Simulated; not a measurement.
# LuP5

Computed with an electronic-structure code (plane waves, PAW, 420 eV cutoff): PBE, scalar-relativistic, no spin polarisation, 6×4×6 k-mesh, Gaussian smearing of 0.05 eV; PAW files: the program's generated set soft_2.

```
Lu P
1.0
     4.90677    0.00000    0.00336
     0.00000    9.32418    0.00000
    -1.14076    0.00000    5.17236
Lu P
2 10
Direct
  0.00074 0.75000 0.34582
  0.99926 0.25000 0.65418
  0.26784 0.75000 0.88814
  0.73216 0.25000 0.11186
  0.61684 0.59401 0.95745
  0.38316 0.09401 0.04255
  0.38316 0.40599 0.04255
  0.61684 0.90599 0.95745
  0.71852 0.52794 0.59410
  0.28148 0.02794 0.40590
  0.28148 0.47206 0.40590
  0.71852 0.97206 0.59410
```

The chain of runs began from a structure of the Materials Project database, expanded in volume; all values here are this work's own. Such entries can be computed or ordered models and not known phases.

The cell is relaxed to zero pressure at this level.

The cell has space group P2_1/m (read at 0.01 Å). In it the stress is 0.00, -0.03, 0.00, 0.00, 0.00, 0.00 GPa and the largest force component 0.008 eV/Å. Each change below starts from this cell, without further relaxation. Stress is in GPa, positive in compression, in the order xx, yy, zz, yz, xz, xy; energies are counted from the cell above.

Question: What happens when atom 6 (P) is moved by 0.02 Å along z?

Answer: The energy changes by 2.7 meV per cell, and the force on it along the shift is -0.275 eV/Å (−F/u = 13.76 eV/Å²). Stress: 0.02, -0.03, 0.18, -0.04, -0.04, 0.09.
```tsv
atom	Fx (eV/Å)	Fy	Fz
Lu1	-0.003	-0.007	-0.001
Lu2	0.019	-0.010	0.025
P3	-0.002	0.007	0.004
P4	0.021	0.022	0.028
P5	0.002	0.002	0.001
P6	0.035	0.015	-0.275
P7	-0.001	-0.002	0.000
P8	-0.008	0.015	0.032
P9	0.002	-0.003	-0.003
P10	-0.047	-0.042	0.158
P11	-0.001	0.000	0.004
P12	-0.016	0.003	0.028
```

Question: What happens when atom 2 (Lu) is moved by 0.08 Å along y?

Answer: The energy changes by 26.3 meV per cell, and the force on it along the shift is -0.658 eV/Å (−F/u = 8.22 eV/Å²). Stress: 0.05, 0.05, 0.03, 0.08, 0.00, 0.06.
```
atom  Fx (eV/Å)      Fy      Fz
 Lu1      0.001   0.031   0.007
 Lu2     -0.005  -0.658  -0.007
  P3     -0.005  -0.010   0.002
  P4      0.006   0.094  -0.001
  P5     -0.013   0.023   0.026
  P6     -0.067   0.036  -0.035
  P7      0.075   0.044   0.051
  P8      0.015   0.020  -0.027
  P9     -0.065   0.157  -0.011
 P10     -0.021   0.065   0.022
 P11      0.038   0.084  -0.027
 P12      0.040   0.114   0.000
```

Question: What stress follows from an engineering strain of -1 % in zz, atoms carried along?

Answer: 0.42, 0.26, 1.97, 0.00, -0.30, 0.00 GPa; the energy changes by 14.4 meV per cell. The gap on the mesh goes from 0.18 eV to 0.16 eV.
```tsv
atom	Fx (eV/Å)	Fy	Fz
Lu1	-0.003	0.000	-0.012
Lu2	0.003	0.000	0.012
P3	-0.003	0.000	0.033
P4	0.003	0.000	-0.033
P5	-0.034	0.028	0.130
P6	0.034	0.028	-0.130
P7	0.034	-0.028	-0.130
P8	-0.034	-0.028	0.130
P9	0.064	-0.014	-0.103
P10	-0.064	-0.014	0.103
P11	-0.064	0.014	0.103
P12	0.064	0.014	-0.103
```
The change of the stress over the strain gives a clamped-atom stiffness of about 197 GPa for this component, a secant value that lies under the elastic constant in tension and over it in compression, by several per cent for each per cent of strain.
In a harmonic crystal the energy would rise by V(½Cε² − σ₀ε), with σ₀ the stress of the unstrained cell, = 14.5 meV, which matches.

Question: What stress follows from an engineering strain of 1 % in xy, atoms carried along?

Answer: 0.02, -0.01, 0.00, 0.02, 0.00, -0.82 GPa; the energy changes by 6.1 meV per cell.
```
atom  Fx (eV/Å)      Fy      Fz
 Lu1      0.001  -0.012   0.008
 Lu2     -0.001   0.012  -0.008
  P3     -0.008   0.134   0.001
  P4      0.008  -0.134  -0.001
  P5      0.006  -0.123   0.060
  P6      0.000   0.121   0.065
  P7     -0.006   0.123  -0.060
  P8      0.000  -0.121  -0.065
  P9     -0.019  -0.011  -0.048
 P10     -0.020   0.010  -0.042
 P11      0.019   0.011   0.048
 P12      0.020  -0.010   0.042
```
The change of the stress over the strain gives a clamped-atom stiffness of about 82 GPa for this component.
In a harmonic crystal the energy would rise by V(½Cε² − σ₀ε), with σ₀ the stress of the unstrained cell, = 6.1 meV, which matches.

Question: All atoms and the cell are disturbed at random:
```
CELL_PARAMETERS angstrom
4.99423 -0.04795 -0.00178
-0.09112 9.34991 0.00782
-1.16650 0.01549 5.14656
ATOMIC_POSITIONS crystal
Lu 0.00801 0.76517 0.33576
Lu 0.00485 0.23503 0.66074
P 0.24077 0.74816 0.91516
P 0.75209 0.25083 0.10755
P 0.62122 0.58530 0.92715
P 0.37860 0.07977 0.04512
P 0.38784 0.42711 0.03696
P 0.64260 0.91927 0.98715
P 0.70045 0.51384 0.57540
P 0.28833 0.01685 0.41995
P 0.29205 0.48866 0.38628
P 0.68319 0.97003 0.60278
```
Give the energy change, the stress and the forces.

Answer: 2128.9 meV per cell; stress 1.55, 1.11, 3.53, -0.73, 0.25, 0.59 GPa. The gap on the mesh goes from 0.18 eV to zero (metallic).
```
atom  Fx (eV/Å)      Fy      Fz
 Lu1     -0.665  -1.462   1.042
 Lu2      0.049   0.660  -0.373
  P3      2.147   0.306  -0.936
  P4     -1.693   0.041   0.144
  P5      0.665   3.032   0.987
  P6     -0.012   1.997   0.683
  P7     -0.645  -3.582  -0.612
  P8     -0.761  -1.889  -0.711
  P9      2.073   0.595   0.085
 P10     -1.818   1.358  -0.931
 P11     -2.116  -0.571   0.201
 P12      2.777  -0.487   0.421
```

These numbers lack spin–orbit coupling.

Run times: 6 timed runs behind this (PBE single point; inputs of 12 atoms) took 19 s to 1.7 min of wall time each (median 38 s), on 4 threads of Arm Neoverse V1. Launch command: `dft run input.yaml --threads 4 --pin off --max-ram 8192MiB --backend cpu --events-out ev --progress --plain --runs-dir out`. The hosts were shared with other jobs. The program was a development build.
